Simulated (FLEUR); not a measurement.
A run of FLEUR MaX-R8.1 (later development tree) is set up as follows.

inp.xml

```xml
<?xml version="1.0" encoding="UTF-8" standalone="no"?>
<fleurInput fleurInputVersion="0.39">
   <comment>
      TiSe2                                                                                               
   </comment>
   <calculationSetup>
      <cutoffs Kmax="3.86" Gmax="12.0" GmaxXC="12.0" numbands="0"/>
      <scfLoop itmax="60" minDistance="0.00001" maxIterBroyd="15" imix="Anderson" alpha="0.05" precondParam="0.0" spinf="2.0" sdNocoIR="T"/>
      <coreElectrons ctail="T" frcor="F" kcrel="0" coretail_lmax="0"/>
      <xcFunctional name="pw91" relativisticCorrections="F"/>
      <magnetism jspins="1"/>
      <soc l_soc="F" theta="0.0" phi="0.0" spav="F"/>
      <expertModes spex="0" secvar="F"/>
      <geometryOptimization l_f="F" forcealpha="1.0" forcemix="BFGS" epsdisp="0.00001" epsforce="0.00001"/>
      <ldaU l_linMix="F" mixParam="0.05" spinf="1.0"/>
   </calculationSetup>
   <cell>
      <bzIntegration valenceElectrons="44.0" mode="hist" fermiSmearingEnergy="0.00183747">
         <kPointListSelection listName="default-1"/>
         <!-- k-points included here -->
         <xi:include xmlns:xi="http://www.w3.org/2001/XInclude" href="kpts.xml"> </xi:include>
      </bzIntegration>
      <!-- symmetry operations included here -->
      <xi:include xmlns:xi="http://www.w3.org/2001/XInclude" href="sym.xml"> </xi:include>
      <bulkLattice scale="1.0">
         <bravaisMatrix>
            <row-1>    6.6820715765855994     0.0000000000000000     0.0000000000000000</row-1>
            <row-2>   -3.3410357882927997     5.7868437352635045     0.0000000000000000</row-2>
            <row-3>    0.0000000000000000     0.0000000000000000    11.3459156520983981</row-3>
         </bravaisMatrix>
      </bulkLattice>
   </cell>
   <atomSpecies>
      <species name="Selenium (Se)" element="Se" atomicNumber="34">
         <mtSphere radius="2.23" gridPoints="737" logIncrement="0.017"/>
         <atomicCutoffs lmax="9" lnonsphr="7"/>
         <electronConfig flipSpins="F">
            <coreConfig>(1s1/2) (2s1/2) (2p1/2) (2p3/2) (3s1/2) (3p1/2) (3p3/2)</coreConfig>
            <valenceConfig>(3d3/2) (3d5/2) (4s1/2) (4p1/2) (4p3/2)</valenceConfig>
            <stateOccupation state="(4p1/2)" spinUp="0.666667" spinDown="0.666667"/>
            <stateOccupation state="(4p3/2)" spinUp="1.333333" spinDown="1.333333"/>
         </electronConfig>
         <energyParameters s="4" p="4" d="4" f="4"/>
         <lo type="SCLO" l="2" n="3" eDeriv="0"/>
         <lo type="SCLO" l="0" n="4" eDeriv="2"/>
         <lo type="SCLO" l="1" n="4" eDeriv="2"/>
         <lo type="SCLO" l="3" n="4" eDeriv="2"/>
      </species>
      <species name="Titanium (Ti)" element="Ti" atomicNumber="22">
         <mtSphere radius="2.23" gridPoints="737" logIncrement="0.016"/>
         <atomicCutoffs lmax="9" lnonsphr="7"/>
         <electronConfig flipSpins="F">
            <coreConfig>(1s1/2) (2s1/2) (2p1/2) (2p3/2)</coreConfig>
            <valenceConfig>(3s1/2) (3p1/2) (3p3/2) (4s1/2) (3d3/2) (3d5/2)</valenceConfig>
            <stateOccupation state="(3d3/2)" spinUp="0.400000" spinDown="0.400000"/>
            <stateOccupation state="(3d5/2)" spinUp="0.600000" spinDown="0.600000"/>
         </electronConfig>
         <energyParameters s="4" p="4" d="3" f="4"/>
         <lo type="SCLO" l="0" n="3" eDeriv="0"/>
         <lo type="SCLO" l="1" n="3" eDeriv="0"/>
         <lo type="SCLO" l="1" n="3" eDeriv="1"/>
         <lo type="SCLO" l="2" n="3" eDeriv="2"/>
         <lo type="SCLO" l="3" n="4" eDeriv="2"/>
      </species>
   </atomSpecies>
   <atomGroups>
      <atomGroup species="Selenium (Se)">
         <relPos label="                   1">-1.000/3.000 1.000/3.000 -.2552000000</relPos>
         <relPos label="                   2">1.000/3.000 -1.000/3.000 .2552000000</relPos>
         <force calculate="T" relaxXYZ="TTT"/>
      </atomGroup>
      <atomGroup species="Titanium (Ti)">
         <relPos label="                   3">.0000000000 .0000000000 .0000000000</relPos>
         <force calculate="T" relaxXYZ="TTT"/>
      </atomGroup>
   </atomGroups>
   <output dos="F" band="F" slice="F">
      <checks vchk="F" cdinf="F"/>
      <bandDOS minEnergy="-.5*Htr" maxEnergy="0.5*Htr" sigma="0.015" storeEVData="T"/>
      <vacuumDOS vacdos="F" integ="F" star="F" nstars="0" locx1="0.0" locy1="0.0" locx2="0.0" locy2="0.0" nstm="0" tworkf="0.0"/>
      <unfoldingBand unfoldBand="F" supercellX="1" supercellY="1" supercellZ="1"/>
      <plotting iplot="0" polar="F">
         <plot TwoD="T" vec1="  1.0  0.0  0.0" vec2="  0.0  1.0  0.0" vec3="  0.0  0.0  1.0" zero="  0.0  0.0  0.0" file="plot"/>
      </plotting>
      <chargeDensitySlicing numkpt="0" minEigenval="0.0" maxEigenval="0.0" nnne="0" pallst="F"/>
      <specialOutput eonly="F"/>
      <moessbauerParams electricFieldGradient="T" isomerShift="T" coreHyperfine="T" valenceHyperfine="T"/>
      <magneticCircularDichroism mcd="F" energyLo="-10.0" energyUp="0.0"/>
   </output>
  <!-- We include the file relax.xml here to enable relaxations (see documentation) -->
  <xi:include xmlns:xi="http://www.w3.org/2001/XInclude" href="relax.xml"> <xi:fallback/> </xi:include>
</fleurInput>
```

Contents of crystal.txt:

```
TiSe2
&input cartesian=F /
3.5360000000  0.0000000000  0.0000000000
-1.7680000000  3.0622658278  0.0000000000
0.0000000000  0.0000000000  6.0040000000
1.8897261246
1.0 1.0 1.0

3
34 0.6666666667  0.3333333333  0.7448000000
34 0.3333333333  0.6666666667  0.2552000000
22 0.0000000000  0.0000000000  0.0000000000

&kpt div1=9 div2=9 div3=5 gamma=T /
```

Contents of inp.xml (bands):

```
<?xml version="1.0" encoding="UTF-8" standalone="no"?>
<fleurInput fleurInputVersion="0.39">
   <comment>
      TiSe2                                                                                               
   </comment>
   <calculationSetup>
      <cutoffs Kmax="3.86" Gmax="12.0" GmaxXC="12.0" numbands="0"/>
      <scfLoop itmax="60" minDistance="0.00001" maxIterBroyd="15" imix="Anderson" alpha="0.05" precondParam="0.0" spinf="2.0" sdNocoIR="T"/>
      <coreElectrons ctail="T" frcor="F" kcrel="0" coretail_lmax="0"/>
      <xcFunctional name="pw91" relativisticCorrections="F"/>
      <magnetism jspins="1"/>
      <soc l_soc="F" theta="0.0" phi="0.0" spav="F"/>
      <expertModes spex="0" secvar="F"/>
      <geometryOptimization l_f="F" forcealpha="1.0" forcemix="BFGS" epsdisp="0.00001" epsforce="0.00001"/>
      <ldaU l_linMix="F" mixParam="0.05" spinf="1.0"/>
   </calculationSetup>
   <cell>
      <bzIntegration valenceElectrons="44.0" mode="hist" fermiSmearingEnergy="0.00183747">
         <kPointListSelection listName="path-1"/>
         <!-- k-points included here -->
         <xi:include xmlns:xi="http://www.w3.org/2001/XInclude" href="kpts.xml"> </xi:include>
      </bzIntegration>
      <!-- symmetry operations included here -->
      <xi:include xmlns:xi="http://www.w3.org/2001/XInclude" href="sym.xml"> </xi:include>
      <bulkLattice scale="1.0">
         <bravaisMatrix>
            <row-1>    6.6820715765855994     0.0000000000000000     0.0000000000000000</row-1>
            <row-2>   -3.3410357882927997     5.7868437352635045     0.0000000000000000</row-2>
            <row-3>    0.0000000000000000     0.0000000000000000    11.3459156520983981</row-3>
         </bravaisMatrix>
      </bulkLattice>
   </cell>
   <atomSpecies>
      <species name="Selenium (Se)" element="Se" atomicNumber="34">
         <mtSphere radius="2.23" gridPoints="737" logIncrement="0.017"/>
         <atomicCutoffs lmax="9" lnonsphr="7"/>
         <electronConfig flipSpins="F">
            <coreConfig>(1s1/2) (2s1/2) (2p1/2) (2p3/2) (3s1/2) (3p1/2) (3p3/2)</coreConfig>
            <valenceConfig>(3d3/2) (3d5/2) (4s1/2) (4p1/2) (4p3/2)</valenceConfig>
            <stateOccupation state="(4p1/2)" spinUp="0.666667" spinDown="0.666667"/>
            <stateOccupation state="(4p3/2)" spinUp="1.333333" spinDown="1.333333"/>
         </electronConfig>
         <energyParameters s="4" p="4" d="4" f="4"/>
         <lo type="SCLO" l="2" n="3" eDeriv="0"/>
         <lo type="SCLO" l="0" n="4" eDeriv="2"/>
         <lo type="SCLO" l="1" n="4" eDeriv="2"/>
         <lo type="SCLO" l="3" n="4" eDeriv="2"/>
      </species>
      <species name="Titanium (Ti)" element="Ti" atomicNumber="22">
         <mtSphere radius="2.23" gridPoints="737" logIncrement="0.016"/>
         <atomicCutoffs lmax="9" lnonsphr="7"/>
         <electronConfig flipSpins="F">
            <coreConfig>(1s1/2) (2s1/2) (2p1/2) (2p3/2)</coreConfig>
            <valenceConfig>(3s1/2) (3p1/2) (3p3/2) (4s1/2) (3d3/2) (3d5/2)</valenceConfig>
            <stateOccupation state="(3d3/2)" spinUp="0.400000" spinDown="0.400000"/>
            <stateOccupation state="(3d5/2)" spinUp="0.600000" spinDown="0.600000"/>
         </electronConfig>
         <energyParameters s="4" p="4" d="3" f="4"/>
         <lo type="SCLO" l="0" n="3" eDeriv="0"/>
         <lo type="SCLO" l="1" n="3" eDeriv="0"/>
         <lo type="SCLO" l="1" n="3" eDeriv="1"/>
         <lo type="SCLO" l="2" n="3" eDeriv="2"/>
         <lo type="SCLO" l="3" n="4" eDeriv="2"/>
      </species>
   </atomSpecies>
   <atomGroups>
      <atomGroup species="Selenium (Se)">
         <relPos label="                   1">-1.000/3.000 1.000/3.000 -.2552000000</relPos>
         <relPos label="                   2">1.000/3.000 -1.000/3.000 .2552000000</relPos>
         <force calculate="T" relaxXYZ="TTT"/>
      </atomGroup>
      <atomGroup species="Titanium (Ti)">
         <relPos label="                   3">.0000000000 .0000000000 .0000000000</relPos>
         <force calculate="T" relaxXYZ="TTT"/>
      </atomGroup>
   </atomGroups>
   <output dos="F" band="T" slice="F">
      <checks vchk="F" cdinf="F"/>
      <bandDOS minEnergy="-.5*Htr" maxEnergy="0.5*Htr" sigma="0.015" storeEVData="T"/>
      <vacuumDOS vacdos="F" integ="F" star="F" nstars="0" locx1="0.0" locy1="0.0" locx2="0.0" locy2="0.0" nstm="0" tworkf="0.0"/>
      <unfoldingBand unfoldBand="F" supercellX="1" supercellY="1" supercellZ="1"/>
      <plotting iplot="0" polar="F">
         <plot TwoD="T" vec1="  1.0  0.0  0.0" vec2="  0.0  1.0  0.0" vec3="  0.0  0.0  1.0" zero="  0.0  0.0  0.0" file="plot"/>
      </plotting>
      <chargeDensitySlicing numkpt="0" minEigenval="0.0" maxEigenval="0.0" nnne="0" pallst="F"/>
      <specialOutput eonly="F"/>
      <moessbauerParams electricFieldGradient="T" isomerShift="T" coreHyperfine="T" valenceHyperfine="T"/>
      <magneticCircularDichroism mcd="F" energyLo="-10.0" energyUp="0.0"/>
   </output>
  <!-- We include the file relax.xml here to enable relaxations (see documentation) -->
  <xi:include xmlns:xi="http://www.w3.org/2001/XInclude" href="relax.xml"> <xi:fallback/> </xi:include>
</fleurInput>
```

Potentials or basis: all-electron, FLAPW.

The run is started by

```sh
$ inpgen -f crystal.txt -profile fastHighL
$ # inp.xml edited to the form shown
$ fleur_MPI
$ fleur_MPI   # second run, on inp.xml (bands)
```

Q: Estimate the band gap along the path.

A: None (metal or under the smearing width).

Levels at the corners of the path, in eV from the Fermi level:
```
point  band 19  band 20  band 21  band 22  band 23  band 24  band 25  band 26
    Γ    -2.32     0.18     0.45     0.45     0.46     0.46     0.65     3.30
    M    -2.76    -2.70    -2.29    -1.38     0.09     1.34     1.73     3.19
    K    -3.94    -2.57    -2.57    -2.37     1.10     1.62     1.62     2.56
    Γ    -2.32     0.18     0.45     0.45     0.46     0.46     0.65     3.30
    A    -2.26    -2.26     0.25     0.25     0.44     0.44     1.22     3.62
    L    -2.71    -2.50    -1.21    -0.99    -0.16     1.33     1.70     3.08
    H    -3.79    -3.12    -2.08    -2.08     1.10     1.25     1.25     3.38
    A    -2.26    -2.26     0.25     0.25     0.44     0.44     1.22     3.62
    L    -2.71    -2.50    -1.21    -0.99    -0.16     1.33     1.70     3.08
    M    -2.76    -2.70    -2.29    -1.38     0.09     1.34     1.73     3.19
    K    -3.94    -2.57    -2.57    -2.37     1.10     1.62     1.62     2.56
    H    -3.79    -3.12    -2.08    -2.08     1.10     1.25     1.25     3.38
```

The PW91 band structure behind this (3 atoms in its input) took 55 s of wall time on one thread of Intel Xeon 6975P-C (Granite Rapids). Command: `inpgen -f crystal.txt -profile fastHighL; fleur_MPI; fleur_MPI (bands)`. The host was shared with other jobs, which can slow a run.
